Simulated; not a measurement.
# YS: strain energy, fitted

YS, Fm-3m, a = 5.460 Å. The structure is a COD entry; whether it is the stable form wasn't checked. The program: PBEsol, PAW, 420 eV, Γ-centred 14×14×10 mesh on 4 atoms, Gaussian smearing 0.10 eV; no spin polarisation. Series: uniaxial strain along a, with b, c and atoms relaxed; x is the strain in per cent. The axes a, b, c are those of the computed cell (3.861, 3.861, 5.460 Å), along [1 1 0], [-1 1 0], [0 0 1] of the cell named above. y is the free energy over the unstrained cell, V0 = 20.350 Å³/atom.

| x (%) | y (meV/atom) |
| --- | --- |
| -4.5 | ? |
| -3.0 | 4.64 |
| -1.5 | 1.09 |
| 0.0 | 0.00 |
| 1.5 | 1.03 |
| 3.0 | 4.36 |
| 4.5 | 10.06 |

Fit y = c2 x² + c3 x³ to the other rows, turn c2 into a modulus, and predict the missing energy.

Least squares on the rows shown. y = 0.5042 x² − 0.002182 x³. In eV per unit strain² c2 is 5.042; this is Young's modulus along the axis (E = ½ Y V0 ε²): 2 × 5.042 × 160.2 / (20.350) = 79 GPa. With a term in x⁴ added, the coefficient of x² becomes 0.4802, 5 % less, which shows how far this figure hangs on the form. At x = -4.5 the fit asked for gives 10.41 meV/atom. The run gave 11.23 meV/atom, so the fit is 0.82 meV/atom too low, 7.3 % of the span of the series, against an rms of 0.08 meV/atom on the fitted rows. The row lies outside the fitted range. With a term in x⁴ added, a fit to the same known rows predicts 11.07 meV/atom, so most of the miss is curvature that the known rows already hold.

Wall-clock times with 4 atoms in the input, where recorded: PBEsol single point, 19 s on one thread of Arm Neoverse V1; PBEsol cell relaxation (6 runs), 86 s to 2.3 min each on one thread of Intel Xeon Platinum 8488C (Sapphire Rapids). Launch command: `dft run input.yaml --threads 1 --pin off --max-ram 2560MiB --backend cpu --events-out ev --progress --plain --runs-dir out`. Each time covers all that its run computed. The hosts were shared, and the program was a development build.
